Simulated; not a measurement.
SnAu: a faulty run and its cure

Intended: SnAu, PBE, plane waves and PAW. The input:

```yaml
crystal:
  lattice:
    - [8.1522788116, -1.0e-10, 0.0]
    - [-4.0761394058, 7.0600805496, 0.0]
    - [0.0, 0.0, 10.4161745503]
  atoms:
    - { symbol: Sn, position: [0.3333333333, 0.6666666667, 0.25] }
    - { symbol: Sn, position: [0.6666666667, 0.3333333333, 0.75] }
    - { symbol: Au, position: [0.0, 0.0, 0.0] }
    - { symbol: Au, position: [0.0, 0.0, 0.5] }
basis:
  ecutwfc: 420
kpoints:
  mp_grid: { grid: [3, 3, 2] }
hamiltonian:
  xc: pbe
scf:
  occupations: { method: gaussian, width: 0.1 }
  max_iter: 88
output:
  forces: true
  stress: true
  eigenvalues: true
```

Command:

```bash
dft run input.yaml --threads 1 --pin off --max-ram 2560MiB --backend cpu --events-out ev --progress --plain --runs-dir out
```

From the log (HF is the Harris–Foulkes energy, dr2 the density residual in eV):

```text
Pseudopotential: Sn, paw, valence charge 14, recommended cutoff 420 eV (normal)
Pseudopotential: Au, paw, valence charge 19, recommended cutoff 420 eV (normal)
Crystal: 4 atoms, lattice volume = 599.511 Å³
Basis set: ecut = 420 eV, 11729 PW (Γ), exchange–correlation on 120×120×144 points (8 copies of the dense FFT grid, shifted against one another)
Bands: 40, of which v1, the nominal top of the filled ones, is band 33 counted from 1 (32 counted from 0)
Symmetry: 24 space group operations
Space group: P63/mmc (ITA 194), of the structure as read, at distance tolerance 8.4e-5 Å
k-points: 6 of 18
Initial density: superposition of atomic densities, corrected by the library's trained network
SCF iter   1: HF=-38337.702716 eV  Δρ=1.31e-2  dr2=7.10e0
SCF iter   2: HF=-38335.484090 eV  Δρ=1.29e-2  dr2=2.17e0
SCF iter   3: HF=-38335.706225 eV  Δρ=8.27e-3  dr2=1.91e0
SCF iter   4: HF=-38335.474764 eV  Δρ=3.12e-3  dr2=1.99e-1
   ...
SCF iter  12: HF=-38335.466592 eV  Δρ=8.76e-6  dr2=2.28e-6
SCF iter  13: HF=-38335.466592 eV  Δρ=4.56e-6  dr2=1.34e-7
SCF iter  14: F=-38335.466592 eV  HF=-38335.466592 eV  Δρ=1.24e-6  dr2=4.17e-8
SCF 1 converged in 14 iterations: F = -38335.466592 eV  dr2 = 4.17e-8
SCF converged after 14 iterations
Free energy (F): -38335.466592 eV
E sigma→0 (E₀):  -38335.389006 eV
Entropy (-TS):   -0.155171 eV (-38.793 meV/atom)
Fermi energy:    -1.712869 eV
--- Forces (eV/Å), atoms counted from 1 ---
  atom   1  Sn     0.00000000     0.00000000     0.00000000
  atom   2  Sn    -0.00000000    -0.00000000     0.00000000
  atom   3  Au     0.00000000    -0.00000000    -0.00000000
  atom   4  Au     0.00000000    -0.00000000     0.00000000
--- Stress (GPa, compression-positive) ---
       -0.930573       0.000000       0.000000
        0.000000      -0.930573       0.000000
        0.000000       0.000000      -0.576118
  P = ⅓ Tr σ = -0.8124 GPa (-8.124 kbar)
```

Problem. What is the cause?
A. Too few SCF iterations allowed
B. Cartesian positions typed as fractional ones
C. Lattice vectors in bohr read as angstrom
D. A key that the program doesn't know
E. Plain mixing at a large step in a long cell

Solution. C. Every length is 1.89 times too long, so the atoms are nearly free. The cure is the vectors in angstrom.

Fix (which also takes the mesh and iteration limit of the reference run):

```diff
 crystal:
   lattice:
-    - [8.1522788116, -1.0e-10, 0.0]
-    - [-4.0761394058, 7.0600805496, 0.0]
-    - [0.0, 0.0, 10.4161745503]
+    - [4.3139984447, 0.0, 0.0]
+    - [-2.1569992223, 3.736032245, 0.0]
+    - [0.0, 0.0, 5.512]
 kpoints:
-  mp_grid: { grid: [3, 3, 2] }
+  mp_grid: { grid: [12, 12, 8] }
 scf:
-  max_iter: 88
```

With the mended input the run converges and gives a pressure of 6.63 GPa, no gap. The faulty run's energy lay 3.08 eV per atom higher.

The mended run took 18 s on 1 thread of Arm Neoverse V2, on a shared host, peak memory 0.49 GiB.